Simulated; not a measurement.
Density of states of CaMn₂Ge₂ (I4/mmm, a = 3.933 Å, b = 3.933 Å, c = 10.795 Å, α = 90.00°, β = 90.00°, γ = 90.00°), in states per eV and primitive cell, averaged over bins of 0.3 eV. Theory: DFT PBEsol, scalar-relativistic, plane waves, PAW.

Settings: cutoff 420 eV, Γ-centred mesh 12×12×12 on the computed 5-atom cell, Gaussian smearing of 0.10 eV; collinear spin from starting moments 0 2.31 2.31 0 0 μB.

The cell is relaxed at this level. The states (both spins) are summed by tetrahedra on a 18×18×18 mesh at the self-consistent density. Energies are bin centres; the table starts no lower than −8 eV and ends at 6 eV, or lower where the solved bands end.

It is a metal at this level.

```csv
E − E_F (eV),total,Mn 3d down,Mn 3d up,Ge 4p up,Ge 4p down,Ge 4s up,Ge 4s down
-7.90,1.90,0.08,0.13,0.10,0.09,0.68,0.65
-7.60,1.34,0.08,0.08,0.05,0.07,0.39,0.60
-7.30,0.06,0.01,0.00,0.00,0.01,0.00,0.04
-7.00,0.00,0.00,0.00,0.00,0.00,0.00,0.00
-6.70,0.00,0.00,0.00,0.00,0.00,0.00,0.00
-6.40,0.00,0.00,0.00,0.00,0.00,0.00,0.00
-6.10,0.00,0.00,0.00,0.00,0.00,0.00,0.00
-5.80,0.00,0.00,0.00,0.00,0.00,0.00,0.00
-5.50,0.00,0.00,0.00,0.00,0.00,0.00,0.00
-5.20,0.06,0.00,0.02,0.04,0.00,0.00,0.00
-4.90,0.45,0.01,0.07,0.24,0.05,0.01,0.00
-4.60,2.47,0.05,0.45,1.06,0.42,0.05,0.02
-4.30,2.74,0.17,0.41,0.71,0.92,0.02,0.05
-4.00,2.55,0.19,0.46,0.72,0.73,0.03,0.03
-3.70,2.35,0.26,0.48,0.46,0.79,0.03,0.04
-3.40,2.58,0.21,0.78,0.74,0.56,0.02,0.04
-3.10,3.20,0.22,1.27,0.88,0.56,0.02,0.04
-2.80,4.18,0.35,1.52,0.93,1.03,0.05,0.04
-2.50,4.81,0.35,2.54,0.83,0.75,0.04,0.02
-2.20,6.33,0.70,3.20,0.76,1.23,0.03,0.01
-1.90,6.42,0.87,3.21,0.68,1.25,0.04,0.02
-1.60,4.97,0.79,2.19,0.38,1.26,0.02,0.03
-1.30,6.14,1.13,3.93,0.19,0.56,0.03,0.03
-1.00,6.61,2.03,3.29,0.25,0.55,0.05,0.03
-0.70,5.15,1.92,2.11,0.28,0.36,0.08,0.02
-0.40,3.27,1.67,0.84,0.32,0.09,0.06,0.01
-0.10,2.81,1.45,0.56,0.34,0.09,0.04,0.01
0.20,2.95,1.66,0.41,0.30,0.12,0.03,0.01
0.50,2.33,1.15,0.43,0.29,0.07,0.02,0.01
0.80,4.73,2.53,1.04,0.52,0.08,0.03,0.05
1.10,6.94,4.05,1.11,0.76,0.15,0.05,0.04
1.40,3.84,2.25,0.39,0.40,0.18,0.04,0.04
1.70,2.43,1.30,0.19,0.24,0.19,0.03,0.03
2.00,2.37,0.99,0.16,0.27,0.28,0.05,0.02
2.30,3.46,1.54,0.19,0.43,0.38,0.12,0.04
2.60,2.87,1.10,0.15,0.34,0.37,0.09,0.06
2.90,2.16,0.49,0.11,0.28,0.35,0.07,0.09
3.20,2.04,0.35,0.12,0.31,0.29,0.06,0.08
3.50,1.75,0.24,0.08,0.23,0.24,0.05,0.07
3.80,2.09,0.26,0.07,0.18,0.26,0.05,0.07
4.10,2.57,0.17,0.09,0.22,0.17,0.06,0.06
4.40,4.33,0.19,0.14,0.25,0.17,0.12,0.09
4.70,5.26,0.27,0.12,0.30,0.19,0.09,0.13
```

The columns after the total are the main Löwdin projections on the occupied valence shells of the potentials; 4 others are left out. The rest of the total lies in those, in shells that are empty in the free atom, which aren't projected, and between the atoms.

Only parallel moments were tried here.

Only this magnetic start was tried.

Cost: 1 run of about 4.1 core-minutes, on Arm Neoverse V2 (shared hosts).